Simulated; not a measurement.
## Relaxed lattice of SnAu against the functional

Method: plane-wave DFT with PAW (420 eV, 500 eV for r²SCAN). Each run relaxes cell and atoms to zero pressure from this start:

```
CELL_PARAMETERS angstrom
4.31400 0.00000 0.00000
-2.15700 3.73603 0.00000
0.00000 0.00000 5.51200
ATOMIC_POSITIONS crystal
Sn 0.33333 0.66667 0.25000
Sn 0.66667 0.33333 0.75000
Au 0.00000 0.00000 0.00000
Au 0.00000 0.00000 0.50000
```

| Property | Result |
| --- | --- |
| Γ-centred k-mesh | 12×12×8 |
| occupation rule | Gaussian smearing, 0.1 eV |
| spin treatment | unpolarised |

Lengths are those of the conventional cell, space group P6_3/mmc.

```tsv
functional	a (Å)	c (Å)	volume (Å³/atom)	gap on mesh (eV)
LDA	4.294	5.506	21.98	metal
PBEsol	4.335	5.553	22.59	metal
PBE	4.414	5.670	23.92	metal
r2SCAN	4.355	5.607	23.03	metal
```

Cost: 4 runs of about 9 core-minutes in all, on Arm Neoverse V1 (shared hosts).